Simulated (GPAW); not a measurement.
Runs of GPAW 26.7.0 on YHg. Symmetry: Pm-3m, No. 221, cubic system. Conventional cell: a = 3.680 Å, b = 3.680 Å, c = 3.680 Å, α = 90.00°, β = 90.00°, γ = 90.00°. Hg (site symmetry m-3m) has 8 Y at 3.19 Å as nearest neighbours. Y (site symmetry m-3m) has 8 Hg at 3.19 Å as nearest neighbours. 

| level | potentials or basis | eigensolver | gap on the mesh (eV) | pressure (GPa) | relaxed volume (Å³/atom) |
| --- | --- | --- | --- | --- | --- |
| BLYP | PAW data sets generated in the run's folder for this functional, pw | davidson | none | 0.0 | 27.15 |
| LDA | the program's PAW data sets (release 1.2.1) made for this functional, pw | - | none | 0.0 | 23.87 |
| revPBE | the program's PAW data sets (release 1.2.1) made for this functional, pw | - | none | 0.0 | (a) |
| r2SCAN | GPAW PAW data sets (gpaw-data 1.2.1), pw | - | none | 0.0 | 25.52 |
| RPBE | the program's PAW data sets (release 1.2.1) made for this functional, pw | - | none | 0.0 | 26.81 |
| PBEsol | PAW data sets generated in the run's folder for this functional, pw | - | none | 0.0 | (b) |

Alike in all rows: task relaxation of cell and atoms; no spin polarisation; cell relaxed; k mesh 7 × 7 × 7; cutoff (eV) 600; smearing fermi-dirac 0.05 eV.

Q: Estimate the missing entries.

A: (a) 26.57; (b) 24.70.

Caveats: the real-space grid changes only in steps as the cell moves; the PAW data sets were made with another functional, which shifts forces and pressure a little (some runs).

A k mesh can miss the band edges, and the runs leave out spin-orbit coupling on Hg, Y.

A gap of «none» marks a metal or a gap under the smearing width.

Runs at the PBE level aren't shown here.

Wall-clock times with 2 atoms in the input: PBEsol cell relaxation, 37 s; LDA cell relaxation, 43 s; revPBE cell relaxation, 52 s; RPBE cell relaxation, 53 s; BLYP cell relaxation, 56 s; r2SCAN cell relaxation, 2.4 min. They ran on one thread of Arm Neoverse V2. Each time covers all that its run computed. The hosts were shared with other jobs, which can slow a run.
